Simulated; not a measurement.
Crystal: ThSi2.

```
CELL_PARAMETERS angstrom
-2.06300 2.06300 7.17300
2.06300 -2.06300 7.17300
2.06300 2.06300 -7.17300
ATOMIC_POSITIONS crystal
Th 0.75000 0.25000 0.50000
Th 0.00000 0.00000 0.00000
Si 0.58350 0.58350 0.00000
Si 0.33350 0.83350 0.50000
Si 0.16650 0.66650 0.50000
Si 0.41650 0.41650 0.00000
```

Base run:

```yaml
Program: an electronic-structure code
Functional: LDA
Potentials_or_basis: built-in PAW
Cutoff: "420 eV (not typed: the program's choice for these potentials)"
k_mesh: 7 × 7 × 7
Occupations: fermi-dirac, width 0.05 eV
Spin: no spin polarisation
Hubbard_terms: Th f U = 3 eV
```

Its results: band gap on the k mesh none (metal or under the smearing width); pressure -1.9 GPa; largest force 0.019 eV/Å.

After a change of settings the same cell gave: band gap on the k mesh none (metal or under the smearing width); pressure -2.6 GPa; largest force 0.025 eV/Å. Which change was it?
A. hubbard terms from Th f U = 3 eV to none; hubbard projectors from ortho-atomic (the default) to none
B. hubbard terms from Th f U = 3 eV to Th f U = 5 eV
C. hubbard terms from Th f U = 3 eV to Th f U = 2 eV

C.

Caveats: the magnetic or orbital state may not be the lowest; spin-orbit coupling is left out, which moves the levels of the heavy elements; U without spin polarisation on a metal has little footing; the PAW data sets come from PBE, with cores solved anew for the run's functional, which leaves a small shift of forces and pressure; the U is typed as a test and isn't derived for this compound.

Runs at the PBE level aren't shown here.

Wall times with 6 atoms in the input: LDA single point, 4 s; LDA+U single point (6 runs), 6 to 8.8 s each. They ran on 2 threads of Arm Neoverse V2. Launch command: `dft run input.yaml --threads 2 --pin off --max-ram 5632MiB --backend cpu --events-out ev --progress --plain --runs-dir out`. This isn't a like-for-like benchmark. The hosts were shared with other jobs. The program was a development build.
